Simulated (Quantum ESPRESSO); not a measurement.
# MgO (P-6m2) in Quantum ESPRESSO: settings compared

One crystal, MgO, is run at these levels: PBE, HSE06; tasks: single point.

Everything below comes from runs of Quantum ESPRESSO 7.5. Logs are shortened: lines on timing, memory, paths and dates and some standing lists are left out, and cuts for length are marked.

## Step 1: The structure

The structure is hexagonal, space group P-6m2 (No. 187). Conventional cell: a = 2.938 Å, b = 2.938 Å, c = 2.680 Å, α = 90.00°, β = 90.00°, γ = 120.00°. Mg (site symmetry -6m2) is surrounded by 6 O at 2.16 Å. Around O (site symmetry -6m2) lie 6 Mg at 2.16 Å.

Measurements of this composition are mostly on another form, of space group No. 225.

## Step 2: Single point, PBE

Input file pw.in:

```
&CONTROL
  calculation = 'scf'
  prefix = 'pwscf'
  outdir = './tmp'
  pseudo_dir = './pseudo'
  tprnfor = .true.
  tstress = .true.
  disk_io = 'nowf'
/
&SYSTEM
  ibrav = 0
  nat = 2
  ntyp = 2
  ecutwfc = 88
  nbnd = 14
  occupations = 'smearing'
  smearing = 'fd'
  degauss = 0.00367493
/
&ELECTRONS
  conv_thr = 4d-10
  electron_maxstep = 120
  mixing_beta = 0.5
/
ATOMIC_SPECIES
Mg    24.3050 Mg_ONCV_PBE-1.2.upf
O     15.9990 O_ONCV_PBE-1.2.upf
CELL_PARAMETERS angstrom
   2.9380209034    0.0000000000    0.0000000000
  -1.4690104517    2.5444007392    0.0000000000
   0.0000000000    0.0000000000    2.6796800000
ATOMIC_POSITIONS crystal
Mg     0.0000000000    0.0000000000    0.0000000000
O      0.3333333333    0.6666666667    0.5000000000
K_POINTS automatic
5 5 5 0 0 0
```

Potentials or basis: SG15 PBE 1.2.

The run is started by

```bash
> OMP_NUM_THREADS=1 mpirun -n 2 pw.x -nk 2 -in pw.in > pw.out
```

pw.out:

```text
This program is part of the open-source Quantum ESPRESSO suite
     for quantum simulation of materials; please cite
         "P. Giannozzi et al., J. Phys.:Condens. Matter 21 395502 (2009);
         "P. Giannozzi et al., J. Phys.:Condens. Matter 29 465901 (2017);
         "P. Giannozzi et al., J. Chem. Phys. 152 154105 (2020);
     in publications or presentations arising from this work. More details at

     Message from routine setup:
     using ibrav=0 with symmetry is DISCOURAGED, use correct ibrav instead

     K-points division:     npool     =       2
     Subspace diagonalization in iterative solution of the eigenvalue problem:
     a serial algorithm will be used

     G-vector sticks info
     --------------------
     sticks:   dense  smooth     PW     G-vecs:    dense   smooth      PW
     Sum         745     745    223                15187    15187    2435

     Using Slab Decomposition

     bravais-lattice index     =            0
     lattice parameter (alat)  =       5.5521  a.u.
     unit-cell volume          =     135.1823 (a.u.)^3
     number of atoms/cell      =            2
     number of atomic types    =            2
     number of electrons       =        16.00
     number of Kohn-Sham states=           14
     kinetic-energy cutoff     =      88.0000  Ry
     charge density cutoff     =     352.0000  Ry
     scf convergence threshold =      4.0E-10
     mixing beta               =       0.5000
     number of iterations used =            8  plain     mixing
     Exchange-correlation= PBE
                           (   1   4   3   4   0   0   0)

     celldm(1)=   5.552055  celldm(2)=   0.000000  celldm(3)=   0.000000
     celldm(4)=   0.000000  celldm(5)=   0.000000  celldm(6)=   0.000000

     crystal axes: (cart. coord. in units of alat)
               a(1) = (   1.000000   0.000000   0.000000 )
               a(2) = (  -0.500000   0.866025   0.000000 )
               a(3) = (   0.000000   0.000000   0.912070 )

     reciprocal axes: (cart. coord. in units 2 pi/alat)
               b(1) = (  1.000000  0.577350 -0.000000 )
               b(2) = (  0.000000  1.154701  0.000000 )
               b(3) = (  0.000000 -0.000000  1.096407 )

     PseudoPot. # 1 for Mg read from file:
     Mg_ONCV_PBE-1.2.upf
     Pseudo is Norm-conserving, Zval = 10.0
     Generated using ONCVPSP code by D. R. Hamann
     Using radial grid of  602 points,  4 beta functions with:
                l(1) =   0
                l(2) =   0
                l(3) =   1
                l(4) =   1

     PseudoPot. # 2 for O  read from file:
     O_ONCV_PBE-1.2.upf
     Pseudo is Norm-conserving, Zval =  6.0
     Generated using ONCVPSP code by D. R. Hamann
     Using radial grid of  602 points,  4 beta functions with:
                l(1) =   0
                l(2) =   0
                l(3) =   1
                l(4) =   1

     atomic species   valence    mass     pseudopotential
     Mg               10.00    24.30500     Mg( 1.00)
     O                 6.00    15.99900     O ( 1.00)

     12 Sym. Ops. (no inversion) found

   Cartesian axes

     site n.     atom                  positions (alat units)
         1        Mg     tau(   1) = (   0.0000000   0.0000000   0.0000000  )
         2        O      tau(   2) = (  -0.0000000   0.5773503   0.4560349  )

     number of k points=    15  Fermi-Dirac smearing, width (Ry)=  0.0037
                       cart. coord. in units 2pi/alat
        k(    1) = (   0.0000000   0.0000000   0.0000000), wk =   0.0160000
        k(    2) = (   0.0000000   0.0000000   0.2192815), wk =   0.0320000
        k(    3) = (   0.0000000   0.0000000   0.4385629), wk =   0.0320000
        k(    4) = (   0.0000000   0.2309401   0.0000000), wk =   0.0960000
        k(    5) = (   0.0000000   0.2309401   0.2192815), wk =   0.1920000
        k(    6) = (   0.0000000   0.2309401   0.4385629), wk =   0.1920000
        k(    7) = (   0.0000000   0.4618802   0.0000000), wk =   0.0960000
        k(    8) = (   0.0000000   0.4618802   0.2192815), wk =   0.1920000
        k(    9) = (   0.0000000   0.4618802   0.4385629), wk =   0.1920000
        k(   10) = (   0.2000000   0.3464102   0.0000000), wk =   0.0960000
        k(   11) = (   0.2000000   0.3464102   0.2192815), wk =   0.1920000
        k(   12) = (   0.2000000   0.3464102   0.4385629), wk =   0.1920000
        k(   13) = (   0.2000000   0.5773503   0.0000000), wk =   0.0960000
        k(   14) = (   0.2000000   0.5773503   0.2192815), wk =   0.1920000
        k(   15) = (   0.2000000   0.5773503   0.4385629), wk =   0.1920000

     Dense  grid:    15187 G-vectors     FFT dimensions: (  36,  36,  32)

     Initial potential from superposition of free atoms

     starting charge      15.9336, renormalised to      16.0000
     Starting wfcs are random

     Self-consistent Calculation

     iteration #  1     ecut=    88.00 Ry     beta= 0.50
     Davidson diagonalization with overlap
     ethr =  1.00E-02,  avg # of iterations =  7.7

     total energy              =    -140.68200348 Ry
     estimated scf accuracy    <       0.40531654 Ry

     iteration #  2     ecut=    88.00 Ry     beta= 0.50
     Davidson diagonalization with overlap
     ethr =  2.53E-03,  avg # of iterations =  2.0

     total energy              =    -140.79139412 Ry
     estimated scf accuracy    <       0.07355280 Ry

     iteration #  3     ecut=    88.00 Ry     beta= 0.50
     Davidson diagonalization with overlap
     ethr =  4.60E-04,  avg # of iterations =  2.5

     total energy              =    -140.80361526 Ry
     estimated scf accuracy    <       0.00369553 Ry

     iteration #  4     ecut=    88.00 Ry     beta= 0.50
     Davidson diagonalization with overlap
     ethr =  2.31E-05,  avg # of iterations =  2.5

     total energy              =    -140.80387657 Ry
     estimated scf accuracy    <       0.00002921 Ry

     iteration #  5     ecut=    88.00 Ry     beta= 0.50
     Davidson diagonalization with overlap
     ethr =  1.83E-07,  avg # of iterations =  3.5

     total energy              =    -140.80388607 Ry
     estimated scf accuracy    <       0.00000531 Ry

     iteration #  6     ecut=    88.00 Ry     beta= 0.50
     Davidson diagonalization with overlap
     ethr =  3.32E-08,  avg # of iterations =  2.0

     total energy              =    -140.80388698 Ry
     estimated scf accuracy    <       0.00000075 Ry

     iteration #  7     ecut=    88.00 Ry     beta= 0.50
     Davidson diagonalization with overlap
     ethr =  4.69E-09,  avg # of iterations =  1.9

     total energy              =    -140.80388708 Ry
     estimated scf accuracy    <       0.00000004 Ry

     iteration #  8     ecut=    88.00 Ry     beta= 0.50
     Davidson diagonalization with overlap
     ethr =  2.60E-10,  avg # of iterations =  1.7

     total energy              =    -140.80388708 Ry
     estimated scf accuracy    <          1.5E-09 Ry

     iteration #  9     ecut=    88.00 Ry     beta= 0.50
     Davidson diagonalization with overlap
     ethr =  9.58E-12,  avg # of iterations =  2.0

     End of self-consistent calculation

          k = 0.0000 0.0000 0.0000 (  1917 PWs)   bands (ev):

   -64.9194 -31.6820 -31.6820 -31.6059  -8.8778   7.9087   7.9087   8.1080
    11.5268  20.4555  24.1114  24.1114  28.3698  29.4142

          k = 0.0000 0.0000 0.2193 (  1875 PWs)   bands (ev):

   -64.9155 -31.6783 -31.6783 -31.6460  -8.5380   5.9160   8.0748   8.0748
    13.2224  20.4468  24.6317  24.6317  29.1869  29.2774

          k = 0.0000 0.0000 0.4386 (  1899 PWs)   bands (ev):

   -64.9096 -31.7105 -31.6724 -31.6724  -7.9021   3.5385   8.3600   8.3600
    15.7235  18.5905  25.8928  25.8928  27.2841  27.2841

          k = 0.0000 0.2309 0.0000 (  1886 PWs)   bands (ev):

   -64.9170 -31.7062 -31.6875 -31.6032  -8.5461   5.9980   7.6471   8.2248
    13.3206  19.9886  22.3980  25.0004  28.7798  29.5242

          k = 0.0000 0.2309 0.2193 (  1894 PWs)   bands (ev):

   -64.9133 -31.7017 -31.6837 -31.6421  -8.2379   5.9036   6.7739   7.8118
    14.4995  20.1087  22.8901  25.2067  26.0807  29.6172

          k = 0.0000 0.2309 0.4386 (  1882 PWs)   bands (ev):

   -64.9073 -31.7052 -31.6940 -31.6775  -7.6673   4.0054   7.0187   8.0957
    16.0430  18.8773  23.5561  25.0858  25.1878  28.3815

          k = 0.0000 0.4619 0.0000 (  1884 PWs)   bands (ev):

   -64.9132 -31.7450 -31.6965 -31.5988  -7.9404   3.9567   7.2613   8.4246
    14.9739  18.9415  21.9771  26.1595  27.6488  30.0411

          k = 0.0000 0.4619 0.2193 (  1888 PWs)   bands (ev):

   -64.9096 -31.7390 -31.6924 -31.6361  -7.6938   4.3834   6.9114   7.4224
    15.4766  18.7744  23.0786  24.5825  25.4805  30.5961

          k = 0.0000 0.4619 0.4386 (  1881 PWs)   bands (ev):

   -64.9037 -31.7292 -31.6961 -31.6857  -7.2460   4.8882   5.3090   7.7018
    14.9182  19.4957  22.8809  23.6093  24.1307  29.5864

          k = 0.2000 0.3464 0.0000 (  1896 PWs)   bands (ev):

   -64.9140 -31.7314 -31.7011 -31.5996  -8.0684   4.6607   6.7284   8.3856
    15.2126  19.0274  22.1867  25.6343  28.0816  30.4697

          k = 0.2000 0.3464 0.2193 (  1885 PWs)   bands (ev):

   -64.9103 -31.7259 -31.6968 -31.6372  -7.8078   5.0157   6.8405   6.9561
    15.6469  19.5068  23.1870  23.3083  26.3440  29.0085

          k = 0.2000 0.3464 0.4386 (  1878 PWs)   bands (ev):

   -64.9044 -31.7169 -31.6977 -31.6898  -7.3327   4.6984   5.8960   7.3515
    15.3975  20.3342  21.5308  23.3277  24.8292  29.8025

          k = 0.2000 0.5774 0.0000 (  1884 PWs)   bands (ev):

   -64.9121 -31.7433 -31.7129 -31.5974  -7.7438   4.1043   5.9576   8.4900
    16.3661  19.2051  21.0141  27.1563  27.7858  30.2127

          k = 0.2000 0.5774 0.2193 (  1882 PWs)   bands (ev):

   -64.9085 -31.7374 -31.7082 -31.6342  -7.5172   4.5253   6.2317   7.0860
    16.1770  19.3311  22.4187  24.2677  24.9997  30.3474

          k = 0.2000 0.5774 0.4386 (  1876 PWs)   bands (ev):

   -64.9026 -31.7277 -31.7006 -31.6934  -7.1077   5.2258   5.3435   6.7527
    14.9685  19.7685  21.7187  23.2727  24.7151  30.1089

     the Fermi energy is     9.9833 ev

!    total energy              =    -140.80388708 Ry
     estimated scf accuracy    <          1.6E-10 Ry
     smearing contrib. (-TS)   =      -0.00000000 Ry
     internal energy E=F+TS    =    -140.80388708 Ry

     The total energy is F=E-TS. E is the sum of the following terms:
     one-electron contribution =     -60.77641165 Ry
     hartree contribution      =      33.20054671 Ry
     xc contribution           =     -21.15069533 Ry
     ewald contribution        =     -92.07732682 Ry

     convergence has been achieved in   9 iterations

     Forces acting on atoms (cartesian axes, Ry/au):

     atom    1 type  1   force =     0.00000000    0.00000000    0.00000000
     atom    2 type  2   force =    -0.00000000   -0.00000000    0.00000000

     Total force =     0.000000     Total SCF correction =     0.000000

     Computing stress (Cartesian axis) and pressure

          total   stress  (Ry/bohr**3)                   (kbar)     P=       -0.68
  -0.00000827  -0.00000000   0.00000000           -1.22       -0.00        0.00
  -0.00000000  -0.00000827  -0.00000000           -0.00       -1.22       -0.00
   0.00000000  -0.00000000   0.00000264            0.00       -0.00        0.39

=------------------------------------------------------------------------------=
   JOB DONE.
=------------------------------------------------------------------------------=
```

Wall time 3.8 s (2 MPI ranks of Arm Neoverse V1, shared host); peak memory 0.1 GiB.

What came out:

```
Free energy            : -1915.7345 eV
Pressure               : -0.1 GPa
Band gap on the k mesh : 3.04 eV, indirect (least direct gap 3.42 eV)
```

Stress tensor (GPa, compression positive):
```
-0.12  0.00  0.00
 0.00 -0.12  0.00
 0.00  0.00  0.04
```

Levels at points of the mesh, in eV from the valence-band top:
```csv
k point,band 6,band 7,band 8,band 9,band 10,band 11
"(0.00, 0.00, 0.00)",-0.58,-0.58,-0.38,3.04,11.97,15.62
```

Caveat: the k mesh is coarse (spacing up to 0.49 Å⁻¹), so the values aren't converged; an odd mesh through Γ misses points on the zone boundary, where band edges often lie.

[end of part 1 of 2]
